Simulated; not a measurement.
# Ta2Ni: do energies and stresses tell the same story?

The calculation used DFT PBEsol, scalar-relativistic, plane waves, PAW.

Settings: cutoff 420 eV, Γ-centred mesh 10×10×10 on the computed 6-atom cell, Gaussian smearing of 0.10 eV; no spin polarisation.

Relaxed cell: I4/mcm, a = 6.161 Å, b = 6.161 Å, c = 4.809 Å, α = 90.00°, β = 90.00°, γ = 90.00°, 6 atoms in the primitive cell. Whether it is the stable form of this composition wasn't checked.

Energies at zero smearing and pressures from the stress tensor, at volumes with shape and atoms relaxed:
```
V (Å³/atom) E − E(first) (meV/atom) P (GPa)
     14.302                     0.00    16.35
     14.758                   -33.73     7.55
     15.215                   -44.21    -0.01
     15.671                   -34.71    -6.50
     16.128                    -8.05   -12.07
```

Task: Check P = −dE/dV between neighbouring volumes, and get the bulk modulus from the pressures alone.

Result: With 1 eV/Å³ = 160.2 GPa:
| middle V (Å³/atom) | −ΔE/ΔV (GPa) | mean P (GPa) |
| --- | --- | --- |
| 14.530 | 11.840 | 11.948 |
| 14.987 | 3.678 | 3.771 |
| 15.443 | -3.335 | -3.255 |
| 15.899 | -9.357 | -9.286 |

The two differ by 0.11 GPa at most. The mean of two end pressures misses the average over a step by about ΔV² P″/12, up to 0.11 GPa here; with that taken off 0.00 GPa remains. Around V = 15.215 Å³/atom, the two neighbours give B = −V ΔP/ΔV = 15.215 × 14.05 / 0.913 = 234.2 GPa, against B0 = 233.2 GPa from the Birch–Murnaghan fit of the energies.

Spin-orbit coupling is left out, which matters for the bands of heavy elements. Spin polarisation was left out, and a magnetic state may lie lower.

A ferromagnetic start lost its moments in a first run, so spin was left out; other magnetic orders weren't tried.

Wall time of the runs with 6 atoms in the input, where recorded: PBEsol fixed-volume relaxation (7 runs), 1.9 to 2.4 min each; PBEsol single point, 3.2 min; PBEsol cell relaxation, 3.4 min. They ran on one thread of Arm Neoverse V1. Launch command: `dft run input.yaml --threads 1 --pin off --max-ram 2560MiB --backend cpu --events-out ev --progress --plain --runs-dir out`. Each time covers all that its run computed. The hosts were shared, and the program was a development build.
